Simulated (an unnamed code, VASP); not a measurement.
**Two plane-wave programs on MgSn3**

File INCAR:

```
SYSTEM = MgSn3
PREC = Accurate ; ENCUT = 520
EDIFF = 1E-7 ; ISMEAR = 0
SIGMA = 0.1 ; LREAL = .FALSE.
LASPH = .TRUE. ; NELM = 100
ALGO = Fast ; ISIF = 2
LWAVE = .FALSE. ; LCHARG = .FALSE.
GGA = PS ; NBANDS = 30
```

The input KPOINTS:

```
regular mesh
0
G
  10 10 10
  0 0 0
```

File POSCAR:

```
MgSn3
1.0
    0.0000000000      3.9094328967      3.9094328967
    3.9094328967      0.0000000000      3.9094328967
    3.9094328967      3.9094328967      0.0000000000
Mg Sn
1 3
Direct
    0.5000000000      0.5000000000      0.5000000000
    0.0000000000      0.0000000000      0.0000000000
    0.2500000000      0.2500000000      0.2500000000
    0.7500000000      0.7500000000      0.7500000000
```

Input for the unnamed code:

```yaml
crystal:
  lattice:
    - [0.0, 3.9094328967, 3.9094328967]
    - [3.9094328967, 0.0, 3.9094328967]
    - [3.9094328967, 3.9094328967, 0.0]
  atoms:
    - { symbol: Mg, position: [0.5, 0.5, 0.5] }
    - { symbol: Sn, position: [0.0, 0.0, 0.0] }
    - { symbol: Sn, position: [0.25, 0.25, 0.25] }
    - { symbol: Sn, position: [0.75, 0.75, 0.75] }
basis:
  ecutwfc: 420
kpoints:
  mp_grid: { grid: [10, 10, 10] }
hamiltonian:
  xc: pbesol
scf:
  occupations: { method: gaussian, width: 0.1 }
output:
  forces: true
  stress: true
  eigenvalues: true
```

Alike in both runs: task single point; functional PBEsol; k mesh 10 × 10 × 10; occupations gaussian, width 0.1 eV; no spin polarisation.

```csv
,VASP,unnamed code
version,VASP 6.6.1,unnamed code
potentials or method,"VASP PAW PBE potentials, release 64 (Mg, Sn_d)","scalar-relativistic, plane waves, PAW"
plane-wave cutoff (eV),520,420
valence electrons in the cell,44,52
```

VASP gave:

| Quantity | Value |
| --- | --- |
| gap on the k mesh at the Fermi level (eV) | none |
| pressure (GPa) | -5.9 |

Question: What did the unnamed code give for the same quantities?

Answer: gap on the k mesh at the Fermi level (eV): none; pressure (GPa): -5.8.

A gap of «none» marks a metal or a gap that the smearing closes. The functional is the same, so the differences come from potentials, cutoffs and numerics. The two sets of potentials don't hold the same shells in valence.

Caveats: the PAW data sets were made with another functional, which shifts forces and pressure a little (VASP).

Cost of the runs:

- unnamed code: 11 s of wall time on 1 thread (processor not recorded), started by `dft run input.yaml --threads 1 --pin off --max-ram 1331MiB --backend cpu --events-out ev --progress --plain --runs-dir out`.

Each time is that of a single run on a host shared with other jobs, which can slow it. A time includes anything else that the run computed. The unnamed code was a development build.
